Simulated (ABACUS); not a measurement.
**Cu3N in ABACUS: the effect of basis**

Cu3N:

```xyz
4
Lattice="3.7814 0.0000 0.0000 0.0000 3.7814 0.0000 0.0000 0.0000 3.7814" Properties=species:S:1:pos:R:3 pbc="T T T"
Cu    0.0000    0.0000    1.8907
Cu    0.0000    1.8907    0.0000
Cu    1.8907    0.0000    0.0000
N     0.0000    0.0000    0.0000
```

The cell isn't the ideal one: volume scaled by 0.98.

Alike in all runs:

| Property | Result |
| --- | --- |
| Program | ABACUS 3.10.1 |
| Task | equation of state |
| Functional | PBE |
| Potentials or basis | PseudoDojo NC SR 0.4.1 PBE standard |
| k mesh | 5 × 5 × 5 |
| Occupations | fermi-dirac, width 0.05 eV |
| Spin | no spin polarisation |

Task: One run gave: gap on the mesh 1.44 eV; pressure 5.6 GPa. Which basis did it use?
A. DZP
B. TZDP
C. pw

Result: A.

```tsv
basis	cutoff	gap on the mesh (eV)	pressure (GPa)
DZP	1361 eV	1.44	5.6
TZDP	1361 eV	1.42	5.0
pw	1252 eV	1.42	4.5
```

Caveats: an odd mesh through Γ misses points on the zone boundary, where band edges often lie; the atomic orbitals were generated for these runs and aren't a published set (some runs); the basis of atomic orbitals isn't converged, which shifts pressures, moduli and gaps (some runs).

Timing: 3 timed runs behind this (PBE equation of state; inputs of 4 atoms) took 32 to 52 s of wall time each, on 4 MPI ranks of AMD EPYC 7571. Launch command: `OMP_NUM_THREADS=1 mpirun -np 4 abacus > log`. The hosts were shared with other jobs, which can slow a run.
